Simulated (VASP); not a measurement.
# MP2 pressure from two volumes: MP2 on PBE orbitals in place of Hartree-Fock

MP2 is defined on Hartree-Fock orbitals and levels. PBE's smaller gaps make the correlation too large.

Each of these inputs has this fault, where another one for the same material works. The last column compares the two results.

| Material | What happens |
|---|---|
| MgS, Fm-3m (no. 225) | MP2 pressure 3.13 in place of 1.46 GPa |
| BAs, F-43m (no. 216) | MP2 pressure 10.68 in place of 0.71 GPa |
| BeS, F-43m (no. 216) | MP2 pressure 3.36 in place of 2.77 GPa |
| BN, F-43m (no. 216) | MP2 pressure 28.98 in place of -5.20 GPa |

The input for MgS that works:

INCAR.step1:
```
ISMEAR = 0
SIGMA = 0.01
EDIFF = 1E-7
PREC = Accurate
LASPH = True
LREAL = False
LCHARG = False
ENCUT = 250
GGA = PE
LWAVE = True
ALGO = Normal
```

INCAR.step2:
```
ISMEAR = 0
SIGMA = 0.01
EDIFF = 1E-6
PREC = Accurate
LASPH = True
LREAL = False
LCHARG = False
ENCUT = 250
GGA = PE
LHFCALC = True
AEXX = 1.0
ALDAC = 0.0
AGGAC = 0.0
HFRCUT = -1
PRECFOCK = Fast
ALGO = All
LWAVE = False
KPAR = 8
```

INCAR.step3:
```
ISMEAR = 0
SIGMA = 0.01
EDIFF = 1E-6
PREC = Accurate
LASPH = True
LREAL = False
LCHARG = False
ENCUT = 250
GGA = PE
LWAVE = True
ALGO = Normal
```

INCAR.step4:
```
ISMEAR = 0
SIGMA = 0.01
EDIFF = 1E-7
PREC = Accurate
LASPH = True
LREAL = False
LCHARG = False
ENCUT = 250
GGA = PE
LHFCALC = True
AEXX = 1.0
ALDAC = 0.0
AGGAC = 0.0
HFRCUT = -1
PRECFOCK = Fast
LORBITALREAL = True
ALGO = All
LWAVE = True
```

INCAR.step5, as INCAR.step4 but for:
```
- EDIFF = 1E-7
- ALGO = All
+ EDIFF = 1E-8
+ ALGO = Exact
+ NELM = 1
+ NBANDS = 331
```

INCAR.step6, as INCAR.step5 but for:
```
- HFRCUT = -1
- ALGO = Exact
- NELM = 1
- NBANDS = 331
- LWAVE = True
+ ALGO = ACFDTRK
+ NOMEGA = 6
+ LMP2LT = True
+ KPAR = 4
+ NBANDS = 336
+ LWAVE = False
```

INCAR.step11, as INCAR.step6 but for:
```
- ALGO = ACFDTRK
- NOMEGA = 6
- LMP2LT = True
- KPAR = 4
- NBANDS = 336
- LWAVE = False
+ HFRCUT = -1
+ ALGO = Exact
+ NELM = 1
+ NBANDS = 332
+ LWAVE = True
```

KPOINTS.step1:
```
Automatic mesh
0
Gamma
  4 4 4
  0 0 0
```

KPOINTS.step3:
```
Automatic mesh
0
Gamma
  2 2 2
  0 0 0
```

POSCAR.step1:
```
MgS
1.0
    0.0000000000      2.5753689102      2.5753689102
    2.5753689102      0.0000000000      2.5753689102
    2.5753689102      2.5753689102      0.0000000000
S Mg
1 1
Direct
    0.5000000000      0.5000000000      0.5000000000
    0.0000000000      0.0000000000      0.0000000000
```

POSCAR.step7:
```
MgS
1.0
    0.0000000000      2.6274105862      2.6274105862
    2.6274105862      0.0000000000      2.6274105862
    2.6274105862      2.6274105862      0.0000000000
S Mg
1 1
Direct
    0.5000000000      0.5000000000      0.5000000000
    0.0000000000      0.0000000000      0.0000000000
```

Commands (each step's output is kept before the next begins):
```
cat potpaw_PBE.64/S_GW/POTCAR potpaw_PBE.64/Mg_GW/POTCAR > POTCAR
cp INCAR.step1 INCAR
cp KPOINTS.step1 KPOINTS
cp POSCAR.step1 POSCAR
mpirun -np 8 vasp_std > vasp.out
cp INCAR.step2 INCAR
mpirun -np 8 vasp_std > vasp.out
rm WAVECAR CHG
cp INCAR.step3 INCAR
cp KPOINTS.step3 KPOINTS
mpirun -np 8 vasp_std > vasp.out
cp INCAR.step4 INCAR
mpirun -np 8 vasp_std > vasp.out
cp INCAR.step5 INCAR
mpirun -np 8 vasp_std > vasp.out
cp INCAR.step6 INCAR
mpirun -np 8 vasp_std > vasp.out
rm WAVECAR CHG
cp INCAR.step1 INCAR
cp KPOINTS.step1 KPOINTS
cp POSCAR.step7 POSCAR
mpirun -np 8 vasp_std > vasp.out
cp INCAR.step2 INCAR
mpirun -np 8 vasp_std > vasp.out
rm WAVECAR CHG
cp INCAR.step3 INCAR
cp KPOINTS.step3 KPOINTS
mpirun -np 8 vasp_std > vasp.out
cp INCAR.step4 INCAR
mpirun -np 8 vasp_std > vasp.out
cp INCAR.step11 INCAR
mpirun -np 8 vasp_std > vasp.out
cp INCAR.step6 INCAR
mpirun -np 8 vasp_std > vasp.out
```

Changes against the working input:
```
(steps 4 and 5 and 10 and 11)
- LHFCALC = True
- AEXX = 1.0
- ALDAC = 0.0
- AGGAC = 0.0
- HFRCUT = -1
```

The working inputs serve as the yardstick here. Their own meshes and cutoffs needn't be converged.

Cost: 12 timed runs behind this (inputs of 2 atoms) took 24 s to 2.5 h of wall time each (median 3.9 min), on 4 to 8 MPI ranks of various AMD EPYC and Intel Xeon processors. The hosts were shared, so the times are rough.
